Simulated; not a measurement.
All numbers below come from DFT PBE, scalar-relativistic, plane waves, PAW. All cells share a 420 eV cutoff and Γ-centred k meshes spaced at most about 0.3 Å⁻¹ (about 0.25 or finer for metals, 2π included). No spin polarisation.

These are static total energies at zero pressure.

Two relaxed structures of AlNi:

A.

Space group R-3m:H (No. 166). a = 2.731 Å, b = 2.731 Å, c = 11.711 Å, α = 90.00°, β = 90.00°, γ = 120.00°
```json
{"atom": "Al", "site": "3a", "symmetry": "-3m", "x": "0.0000", "y": "0.0000", "z": "0.0000"}
{"atom": "Ni", "site": "3b", "symmetry": "-3m", "x": "0.6667", "y": "0.3333", "z": "0.8333"}
```

B.

Space group P-6m2 (No. 187). a = 2.759 Å, b = 2.759 Å, c = 3.818 Å, α = 90.00°, β = 90.00°, γ = 120.00°
| atom | site | symmetry | x | y | z |
| --- | --- | --- | --- | --- | --- |
| Al | 1b | -6m2 | 0.0000 | 0.0000 | 0.5000 |
| Ni | 1c | -6m2 | 0.3333 | 0.6667 | 0.0000 |

Question: Which is lower in energy, and by how much?

Answer: B is lower, by 54 meV/atom. A has the CuPt (L1_1) type, space group R-3m (No. 166), 12.6 Å³/atom and no gap on its mesh; B has Al and Ni ordered on hcp sites, space group P-6m2 (No. 187), 12.6 Å³/atom and no gap. Counting all near atoms (those within 1.25 times the shortest distance at each site; a plus sign parts nearer from farther groups), A has Al 12, Ni 12 and B has Al 6+6, Ni 6+6. In A, around Al lie 6 Ni at 2.51 Å and 6 Al at 2.73 Å; Ni is surrounded by 6 Al at 2.51 Å and 6 Ni at 2.73 Å. In B, Al is surrounded by 6 Ni at 2.49 Å and 6 Al at 2.76 Å; Ni is surrounded by 6 Al at 2.49 Å and 6 Ni at 2.76 Å. Origin: A, reached from a Materials Project cell (its symmetry changed), among other starts; B, invented. The lowest form computed isn't among them: it has the caesium chloride type, space group Pm-3m (No. 221), 12.1 Å³/atom, is reached from a cell as deposited in COD and lies 187 meV/atom below the best shown.

A magnetic state wasn't ruled out in cells without spin, among them R-3m. Cells relaxed within their symmetry can be saddle points. Some types were kept out of the candidates beforehand, so the set may lack a known form.

Both structures stack alternating close-packed layers of Al and Ni, so each atom has six unlike and six like neighbours, and the volumes are equal to the precision given. The 54 meV/atom preference for B therefore can't come from packing density or from the number of Al–Ni contacts. What changes is their geometry: the unlike neighbours form an octahedron in A and a trigonal prism in B. B also has slightly shorter Al–Ni contacts and a wider spacing within the layers, which suggests somewhat stronger Ni d–Al sp hybridisation, though the distances alone don't prove it.

The caesium chloride type, the well-known structure of this intermetallic, is much lower in energy. Its nearest-neighbour shell consists entirely of unlike atoms, whereas close-packed layers of a single element force like atoms into contact. It is also denser. The preference for B is thus a ranking of two unfavourable layered orderings, not evidence that AlNi favours hexagonal stacking.
